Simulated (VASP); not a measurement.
# K (Pm-3m) in VASP: further runs

One crystal, K, is run at these levels: TPSSh, PBE+D4, BLYP+ULG; tasks: band structure, optical spectrum, phonons.

All numbers are computed with VASP 6.6.1; they aren't measurements. Logs are shortened: lines on timing, memory, paths and dates and some standing lists are left out, and cuts for length are marked.

**1. The structure**

The structure is cubic, space group Pm-3m (No. 221). The conventional cell has a = 4.310 Å, b = 4.310 Å, c = 4.310 Å, α = 90.00°, β = 90.00°, γ = 90.00°. Around K (site symmetry m-3m) lie 6 K at 4.31 Å.

This isn't the form of K at room conditions, which is bcc.

**2. Band structure, TPSSh**

POSCAR

```
K
1.0
    4.3104394900      0.0000000000      0.0000000000
    0.0000000000      4.3104394900      0.0000000000
    0.0000000000      0.0000000000      4.3104394900
K
1
Direct
    0.0000000000      0.0000000000      0.0000000000
```

INCAR.step1

```
SYSTEM = K
PREC = Accurate
ENCUT = 520
EDIFF = 1E-5
ISMEAR = -1
SIGMA = 0.05
LREAL = .False.
LASPH = .True.
NELM = 100
ALGO = Normal
ISIF = 2
LWAVE = .True.
LCHARG = .False.
GGA = PE
```

INCAR.step2

```
SYSTEM = K
PREC = Accurate
ENCUT = 520
EDIFF = 1E-6
ISMEAR = -1
SIGMA = 0.05
LREAL = .False.
LASPH = .True.
NELM = 100
ALGO = Normal
ISIF = 2
LWAVE = .False.
LCHARG = .False.
METAGGA = TPSS
LHFCALC = .True.
AEXX = 0.1
LMIXTAU = .True.
PRECFOCK = Fast
HFRCUT = -1
ISTART = 1
```

KPOINTS

```
Automatic mesh
0
Gamma
  4 4 4
  0 0 0
```

KPOINTS_OPT

```
path GXMGRX,MR
8
line-mode
reciprocal
 0.0000000000  0.0000000000  0.0000000000  G
 0.0000000000  0.5000000000  0.0000000000  X

 0.0000000000  0.5000000000  0.0000000000  X
 0.5000000000  0.5000000000  0.0000000000  M

 0.5000000000  0.5000000000  0.0000000000  M
 0.0000000000  0.0000000000  0.0000000000  G

 0.0000000000  0.0000000000  0.0000000000  G
 0.5000000000  0.5000000000  0.5000000000  R

 0.5000000000  0.5000000000  0.5000000000  R
 0.0000000000  0.5000000000  0.0000000000  X

 0.5000000000  0.5000000000  0.0000000000  M
 0.5000000000  0.5000000000  0.5000000000  R
```

Potentials or basis: VASP PAW PBE potentials, release 64 (K_sv).

On the command line:

```bash
cat potpaw_PBE.64/K_sv/POTCAR > POTCAR
cp INCAR.step1 INCAR
mpirun -np 1 vasp_std > vasp.out
cp INCAR.step2 INCAR
mpirun -np 1 vasp_std > vasp.out
```

OUTCAR:

```text
SYSTEM = K
   PREC = Accurate
   ENCUT = 520
   EDIFF = 1E-6
   ISMEAR = -1
   LREAL = .False.
   LASPH = .True.
   NELM = 100
   ISIF = 2
   METAGGA = TPSS
   LHFCALC = .True.
   AEXX = 0.1
   PRECFOCK = Fast
   ISTART = 1

 ion  position               nearest neighbor table
   1  0.000  0.000  0.000-

  LATTYP: Found a simple cubic cell.
 ALAT       =     4.3104394900

  Lattice vectors:

 A1 = (   4.3104394900,   0.0000000000,   0.0000000000)
 A2 = (   0.0000000000,   4.3104394900,   0.0000000000)
 A3 = (   0.0000000000,   0.0000000000,   4.3104394900)

Analysis of symmetry for initial positions (statically):
=====================================================================
 Subroutine PRICEL returns:
 Original cell was already a primitive cell.

 Routine SETGRP: Setting up the symmetry group for a
 simple cubic supercell.

 Subroutine GETGRP returns: Found 48 space group operations
 (whereof 48 operations were pure point group operations)
 out of a pool of 48 trial point group operations.

The static configuration has the point symmetry O_h .

Analysis of symmetry for dynamics (positions and initial velocities):
=====================================================================
 Subroutine PRICEL returns:
 Original cell was already a primitive cell.

 Routine SETGRP: Setting up the symmetry group for a
 simple cubic supercell.

 Subroutine GETGRP returns: Found 48 space group operations
 (whereof 48 operations were pure point group operations)
 out of a pool of 48 trial point group operations.

The dynamic configuration has the point symmetry O_h .

 Subroutine INISYM returns: Found 48 space group operations
 (whereof 48 operations are pure point group operations),
 and found     1 'primitive' translations

----------------------------------------------------------------------------------------

                                     Primitive cell

  volume of cell :      80.0875

  direct lattice vectors                    reciprocal lattice vectors
     4.310439490  0.000000000  0.000000000     0.231994905  0.000000000  0.000000000
     0.000000000  4.310439490  0.000000000     0.000000000  0.231994905  0.000000000
     0.000000000  0.000000000  4.310439490     0.000000000  0.000000000  0.231994905

  length of vectors
     4.310439490  4.310439490  4.310439490     0.231994905  0.231994905  0.231994905

  position of ions in fractional coordinates (direct lattice)
     0.000000000  0.000000000  0.000000000

  ion indices of the primitive-cell ions
   primitive index   ion index
                 1           1

----------------------------------------------------------------------------------------

 KPOINTS: Automatic mesh

Automatic generation of k-mesh.
 Grid dimensions read from file:
 generate k-points for:    4    4    4

 Generating k-lattice:

  Cartesian coordinates                     Fractional coordinates (reciprocal lattice)
     0.057998726  0.000000000  0.000000000     0.250000000  0.000000000  0.000000000
     0.000000000  0.057998726  0.000000000     0.000000000  0.250000000  0.000000000
     0.000000000  0.000000000  0.057998726     0.000000000  0.000000000  0.250000000

  Length of vectors
     0.057998726  0.057998726  0.057998726

  Shift w.r.t. Gamma in fractional coordinates (k-lattice)
     0.000000000  0.000000000  0.000000000

 Subroutine IBZKPT returns following result:
 ===========================================

 Found     10 irreducible k-points:

 Following reciprocal coordinates:
            Coordinates               Weight
  0.000000  0.000000  0.000000      1.000000
  0.250000  0.000000  0.000000      6.000000
  0.500000  0.000000  0.000000      3.000000
  0.250000  0.250000  0.000000     12.000000
  0.500000  0.250000  0.000000     12.000000
  0.500000  0.500000  0.000000      3.000000
  0.250000  0.250000  0.250000      8.000000
  0.500000  0.250000  0.250000     12.000000
  0.500000  0.500000  0.250000      6.000000
  0.500000  0.500000  0.500000      1.000000
   k-points           NKPTS =     10   k-points in BZ     NKDIM =     64   number of bands    NBANDS=      8
   number of dos      NEDOS =    301   number of ions     NIONS =      1
   total plane-waves  NPLWV =  32768
   dimension x,y,z NGX =    32 NGY =   32 NGZ =   32
   dimension x,y,z NGXF=    64 NGYF=   64 NGZF=   64
   ions per type =               1
   NGX,Y,Z   is equivalent  to a cutoff of  12.34, 12.34, 12.34 a.u.
   NGXF,Y,Z  is equivalent  to a cutoff of  24.68, 24.68, 24.68 a.u.
 SYSTEM =  K
   PREC   = accura    normal or accurate (medium, high low for compatibility)
   ISTART =      1    job   : 0-new  1-cont  2-samecut
   ICHARG =      0    charge: 1-file 2-atom 10-const
   ISPIN  =      1    spin polarized calculation?
   LNONCOLLINEAR =      F non collinear calculations
   LSORBIT =      F    spin-orbit coupling
   LASPH  =      T    aspherical Exc in radial PAW
   ENCUT  =  520.0 eV  38.22 Ry    6.18 a.u.   8.01  8.01  8.01*2*pi/ulx,y,z
   NELM   =    100;   NELMIN=  2; NELMDL=  0     # of ELM steps
   EDIFF  = 0.1E-05   stopping-criterion for ELM
   LREAL  =      F    real-space projection
   EDIFFG = 0.1E-04   stopping-criterion for IOM
   NSW    =      0    number of steps for IOM
   IBRION =     -1    ionic relax: 0-MD 1-quasi-New 2-CG
   NFREE  =      0    steps in history (QN), initial steepest desc. (CG)
   ISIF   =      2    stress and relaxation
   ISYM   =      3    0-nonsym 1-usesym 2-fastsym
   POTIM  = 0.5000    time-step for ionic-motion
   TEBEG  =    0.0;   TEEND  =   0.0 temperature during run
   PSTRESS=    0.0 pullay stress
   NELECT =       9.0000    total number of electrons
   NUPDOWN=      -1.0000    fix difference up-down
   EMIN   =  10.00;   EMAX   =-10.00  energy-range for DOS
   EFERMI =   0.00;   METHOD = LEGACY
   ISMEAR =    -1;   SIGMA  =   0.05  broadening in eV -4-tet -1-fermi 0-gaus
   EFERMI_NEDOS =   21; number of points for ismear=-14 and -15
   IALGO  =     38    algorithm
   IMIX   =      1    mixing-type and parameters
     AMIX     =   0.40;   BMIX     =  1.00
     AMIX_MAG =   1.60;   BMIX_MAG =  1.00
  volume/ion in A,a.u.               =      80.09       540.46
  Fermi-wavevector in a.u.,A,eV,Ry     =   0.790013  1.492908  8.491671  0.624120
  Thomas-Fermi vector in A             =   1.895269
   LORBIT       =      0    0 simple, 1 ext, 2 COOP (PROOUT), +10 PAW based schemes
   METAGGA = TPSS    functional components
   LHFCALC =     T    Hartree Fock is set to
   PRECFOCK=fast      Normal, Fast or Accurate (Low or Medium for compatibility)
   ENCUT4O =  -1.0   cutoff for four orbital integrals eV
   NKREDX  =     1    reduce k-point grid by
   NKREDY  =     1    reduce k-point grid by
   NKREDZ  =     1    reduce k-point grid by
   AEXX    =    0.1000 exact exchange contribution
   HFSCREEN=    0.0000 screening length (either q_TF or 0.3 A-1)
   HFSCREENC=   0.0000 screening length for correlation (either q_TF or 0.3 A-1)
   ENCUTFOCK=  -1.0 apply spherical cutoff to Coloumb kernel
   IVDW    =     0    specifies the selected vdW correction
   LEPSILON=     F    determine dielectric tensor
   LRPA    =     F    only Hartree local field effects (RPA)
 non-spin polarized calculation
  energy-cutoff  :      520.00
  volume of cell :       80.09
 maximum number of plane-waves:      2176
  NGX = 18; NGY = 18; NGZ = 18

 number of electron       9.0000003 magnetization

 Free energy of the ion-electron system (eV)
  ---------------------------------------------------
  ext. energy  EPLUGINS =         0.00000000
  ---------------------------------------------------
  free energy    TOTEN  =        -6.77205297 eV

  energy without entropy =       -6.76825440  energy(sigma->0) =       -6.77015368

 E-fermi :  -0.0178     XC(G=0):  -4.9623

 val. band max:       -0.0638604449   @ k =   0.5000   0.0000   0.0000
 cond. band min:       0.3752663751   @ k =   0.5000   0.2500   0.0000
 fundamental gap:      0.4391268199
 Fermi energy:        -0.0178032171

 k-point     1 :       0.0000    0.0000    0.0000
  band No.  band energies     occupation
      1     -34.5194      2.00000
      2     -17.0688      2.00000
      3     -17.0688      2.00000
      4     -17.0688      2.00000
      5      -2.4528      2.00000
      6       3.1321      0.00000
      7       3.1321      0.00000
      8       6.4203      0.00000

 k-point     2 :       0.2500    0.0000    0.0000
  band No.  band energies     occupation
      1     -34.5178      2.00000
      2     -17.1096      2.00000
      3     -17.0660      2.00000
      4     -17.0660      2.00000
      5      -1.9425      2.00000
      6       2.1252      0.00000
      7       3.4165      0.00000
      8       5.4016      0.00000

 k-point     3 :       0.5000    0.0000    0.0000
  band No.  band energies     occupation
      1     -34.5160      2.00000
      2     -17.1487      2.00000
      3     -17.0622      2.00000
      4     -17.0622      2.00000
      5      -0.1648      1.89966
      6      -0.0639      1.43055
      7       3.8071      0.00000
      8       4.9670      0.00000

 k-point     4 :       0.2500    0.2500    0.0000
  band No.  band energies     occupation
      1     -34.5158      2.00000
      2     -17.1064      2.00000
      3     -17.1039      2.00000
      4     -17.0628      2.00000
      5      -1.3272      2.00000
      6       2.5419      0.00000
      7       2.6069      0.00000
      8       4.4389      0.00000

 k-point     5 :       0.5000    0.2500    0.0000
  band No.  band energies     occupation
      1     -34.5138      2.00000
      2     -17.1437      2.00000
      3     -17.1010      2.00000
      4     -17.0591      2.00000
      5       0.3753      0.00077
      6       0.5865      0.00001
      7       3.4906      0.00000
      8       3.6628      0.00000

 k-point     6 :       0.5000    0.5000    0.0000
  band No.  band energies     occupation
      1     -34.5122      2.00000
      2     -17.1385      2.00000
      3     -17.1385      2.00000
      4     -17.0559      2.00000
      5       1.1435      0.00000
      6       2.1621      0.00000
      7       2.1621      0.00000
      8       2.2993      0.00000

 k-point     7 :       0.2500    0.2500    0.2500
  band No.  band energies     occupation
      1     -34.5140      2.00000
      2     -17.1027      2.00000
      3     -17.0998      2.00000
      4     -17.0998      2.00000
      5      -0.7504      2.00000
      6       2.8066      0.00000
      7       2.8066      0.00000
      8       3.6875      0.00000

 k-point     8 :       0.5000    0.2500    0.2500
  band No.  band energies     occupation
      1     -34.5121      2.00000
      2     -17.1392      2.00000
      3     -17.0977      2.00000
      4     -17.0958      2.00000
      5       0.7537      0.00000
      6       1.1749      0.00000
      7       3.2726      0.00000
      8       3.9974      0.00000

 k-point     9 :       0.5000    0.5000    0.2500
  band No.  band energies     occupation
      1     -34.5103      2.00000
      2     -17.1341      2.00000
      3     -17.1341      2.00000
      4     -17.0930      2.00000
      5       1.5759      0.00000
      6       2.2588      0.00000
      7       2.2588      0.00000
      8       3.0797      0.00000

 k-point    10 :       0.5000    0.5000    0.5000
  band No.  band energies     occupation
      1     -34.5082      2.00000
      2     -17.1291      2.00000
      3     -17.1291      2.00000
      4     -17.1291      2.00000
      5       2.3991      0.00000
      6       2.3991      0.00000
      7       2.3991      0.00000
      8       4.1178      0.00000

------------------------ aborting loop because EDIFF is reached ----------------------------------------

  FORCE on cell =-STRESS in cart. coord.  units (eV):
  Direction    XX          YY          ZZ          XY          YZ          ZX
  --------------------------------------------------------------------------------------
  -------------------------------------------------------------------------------------
  Total        0.0260619      0.0260619      0.0260619     -0.0000000     -0.0000000      0.0000000
  in kB        0.5213764      0.5213764      0.5213764     -0.0000000     -0.0000000      0.0000000
  external PRESSURE =       0.5213764 kB  Pullay stress =       0.0000000 kB

 VOLUME and BASIS-vectors are now :
 -----------------------------------------------------------------------------
  energy-cutoff  :      520.00
  volume of cell :       80.09
      direct lattice vectors                 reciprocal lattice vectors
     4.310439490  0.000000000  0.000000000     0.231994905  0.000000000  0.000000000
     0.000000000  4.310439490  0.000000000     0.000000000  0.231994905  0.000000000
     0.000000000  0.000000000  4.310439490     0.000000000  0.000000000  0.231994905

 POSITION                                       TOTAL-FORCE (eV/Angst)
 -----------------------------------------------------------------------------------
      0.00000      0.00000      0.00000         0.000000      0.000000      0.000000
 -----------------------------------------------------------------------------------
    total drift:                                0.000001     -0.000000     -0.000000

  FREE ENERGIE OF THE ION-ELECTRON SYSTEM (eV)
  ---------------------------------------------------
  free  energy   TOTEN  =        -6.7720529670 eV

  energy  without entropy=       -6.7682544027  energy(sigma->0) =       -6.77015368
```

Run time: 2.6 min. Hardware: 1 thread of Intel Xeon Platinum 8488C (Sapphire Rapids), shared host; peak memory 0.2 GiB.

What came out:

```
Free energy             : -6.7721 eV
Pressure                : 0.1 GPa
Band gap along the path : none (metal or under the smearing width)
```

Levels at the corners of the path, in eV from the Fermi level:
```csv
point,band 1,band 2,band 3,band 4,band 5,band 6,band 7,band 8
Γ,-34.50,-17.05,-17.05,-17.05,-2.44,3.15,3.15,6.43
X,-34.50,-17.13,-17.05,-17.05,-0.15,-0.05,3.82,4.98
X,-34.50,-17.13,-17.05,-17.05,-0.15,-0.05,3.82,4.98
M,-34.50,-17.12,-17.12,-17.04,1.16,2.18,2.18,2.32
M,-34.50,-17.12,-17.12,-17.04,1.16,2.18,2.18,2.32
Γ,-34.50,-17.05,-17.05,-17.05,-2.44,3.15,3.15,6.43
Γ,-34.50,-17.05,-17.05,-17.05,-2.44,3.15,3.15,6.43
R,-34.49,-17.11,-17.11,-17.11,2.42,2.42,2.42,4.14
R,-34.49,-17.11,-17.11,-17.11,2.42,2.42,2.42,4.14
X,-34.50,-17.13,-17.05,-17.05,-0.15,-0.05,3.82,4.98
M,-34.50,-17.12,-17.12,-17.04,1.16,2.18,2.18,2.32
R,-34.49,-17.11,-17.11,-17.11,2.42,2.42,2.42,4.14
```

Caveat: the k mesh is coarse (spacing up to 0.36 Å⁻¹), so the values aren't converged, least of all with exact exchange; the PAW data sets were made with another functional, which shifts forces and pressure a little.

(Continued in part 2 of 2.)
